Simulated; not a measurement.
# Electric field gradients in Nb2O5 under strain

The cell is a COD entry, relaxed with PBE at fixed cell and then changed (z compressed by 1 %, ions relaxed).

```
Nb O
1.0
     6.36500   -2.44000    0.00000
     6.36500    2.44000    0.00000
    -1.44372    0.00000    5.31560
Nb O
4 10
Cartesian
  7.0589 1.2667 3.9719
  3.5055 1.2667 4.0015
  4.2274 -1.2667 1.3437
  7.7808 -1.2667 1.3141
  4.2226 -0.2828 2.8579
  6.3418 -0.2828 5.1155
  7.0637 0.2828 2.4577
  4.9445 0.2828 0.2001
  8.8522 0.3609 4.6311
  1.7122 0.3609 3.3423
  2.4341 -0.3609 0.6845
  9.5741 -0.3609 1.9733
  5.2822 1.9759 3.9867
  6.0041 -1.9759 1.3289
```

Sites (sets of like atoms) are named by element and the number of their first atom in this list.

The numbers come from a DFT calculation (PBE, plane waves and PAW, scalar-relativistic, 420 eV cutoff, Γ-centred 5×5×5 k-points, Fermi–Dirac smearing 0.02 eV).

V_zz is the principal component of the electric field gradient with the largest magnitude, η = (V_xx − V_yy)/V_zz and C_Q = eQV_zz/h. ν_Q = 3|C_Q|/[2I(2I − 1)].

⁹³Nb: I = 9/2, Q = -320.0 mb; ¹⁷O: I = 5/2, Q = -25.58 mb. Q values from Pyykkö, Mol. Phys. 116, 1328 (2018).

```csv
site,atoms (order as listed),first shell,C_Q (MHz),η,ν_Q (MHz)
Nb,"1, 2, 3, 4",6 O at 1.81–2.20 Å,-50.9,0.34,2.12
O5,"5, 6, 7, 8","2 Nb at 1.81–2.06 Å, angle 151°",-0.759,0.52,0.114
O9,"9, 10, 11, 12",3 Nb at 1.95–2.20 Å,2.06,0.31,0.309
O13,"13, 14","2 Nb at 1.91 Å, angle 136°",1.31,0.90,0.196
```

Without spin–orbit coupling (the program notes it for Nb) the gradients can shift by some per cent, and by up to a factor of two, as the program warns. At this changed cell the PBE pressure is 6 GPa.

The run behind this (14 atoms in its input) took 23 s of wall time on 4 threads of Intel Xeon Platinum 8488C (Sapphire Rapids), with a peak memory of 0.89 GiB. Command: `dft run input.yaml --threads 4 --pin off --max-ram 8192MiB --backend cpu --events-out ev --progress --plain --runs-dir out`. The host was shared, and the program was a development build.
